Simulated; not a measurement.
## What a change of settings does to a run on ZrOs

The cell is the one relaxed in the Materials Project (mp-11541), not relaxed further here; entries there can be hypothetical. The listed cell was then made from it by scaling, straining or moving an atom.

First run: DFT, PBE, all-electron PAW with datasets made for the crystal, scalar-relativistic.

Command: `dft run input.yaml --threads 1 --pin off --max-ram 2048MiB --backend cpu --events-out ev --progress --plain --runs-dir out` The run took 110 s on 1 thread of Intel(R) Xeon(R) Platinum 8259CL CPU @ 2.50GHz (Skylake/Cascade Lake), with other jobs on the host.

```yaml
crystal:
  lattice:
    - [3.27648544, 0.0, 0.0]
    - [0.0, 3.27648544, 0.0]
    - [0.0, 0.0, 3.27648544]
  atoms:
    - { symbol: Zr, position: [0.5088106602, 0.5088106602, 0.5088106602] }
    - { symbol: Os, position: [0.0, 0.0, 0.0] }
kpoints:
  mp_grid: { grid: [11, 11, 11] }
scf:
  occupations: { method: fermi_dirac, width: 0.05 }
hamiltonian:
  xc: pbe
  pseudopotentials: { kind: all_electron, datasets: crystal }
output:
  forces: true
  stress: true
  eigenvalues: true
  efg: { contact_densities: true }
```

Result: converged; pressure 1.33 GPa; largest force 0.365 eV/Å; no gap on the k mesh; 11 SCF iterations.

Spin–orbit coupling is left out, though it moves levels of the heavy atoms by tenths of an eV or more.

The input is then changed:

```diff
@@ -11,4 +11,5 @@
 scf:
   occupations: { method: fermi_dirac, width: 0.05 }
+  algorithm: direct_min
 hamiltonian:
   xc: pbe
```

What does the second run give?

It was refused before any iteration. The program says:
```
Error: hamiltonian.pseudopotentials.datasets: crystal, beside a feature not held to (scf.algorithm: direct_min / scf.convergence.dm_fallback; scf.algorithm: direct_min) — the datasets of this kind: all_electron run are made for its crystal, and no such run has been held to what stands beside, or a reason given rules it out; change each as told or leave it out, or set another kind (and leave the keys of all_electron out)
```
